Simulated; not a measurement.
## Ge: strain energy, fitted

Ge, P6_3/mmc, a = 3.997 Å, c = 6.596 Å. This isn't the element's structure at ambient conditions. The program: PBEsol, PAW, 420 eV, Γ-centred 18×18×8 mesh on 4 atoms, Gaussian smearing 0.10 eV; no spin polarisation. Series: biaxial strain in the a-b plane, c and atoms relaxed; x is the strain in per cent. y is the free energy over the unstrained cell, V0 = 22.816 Å³/atom.

```
x (%) y (meV/atom)
 -4.5             ?
 -3.0         23.17
 -1.5          5.55
  0.0          0.00
  1.5          5.39
  3.0         20.26
  4.5         43.32
```

Q: Fit y = c2 x² + c3 x³ to the other rows, turn c2 into a modulus, and predict the missing energy.

A: Least squares on the rows shown. y = 2.4048 x² − 0.058163 x³. In eV per unit strain² c2 is 24.05; M is the biaxial modulus (E = M V0 ε²): 24.05 × 160.2 / (22.816) = 169 GPa. The unstrained cell keeps some stress along the strain, worth a slope of 0.09 meV/atom per %, which the form leaves out. At x = -4.5 the fit asked for gives 54.00 meV/atom. The run gave 54.02 meV/atom, so the fit is 0.02 meV/atom too low, within the rms miss on the fitted rows (0.12 meV/atom).

Cost: 7 runs of about 10 core-minutes in all, on Intel Xeon Platinum 8488C (Sapphire Rapids) (shared hosts).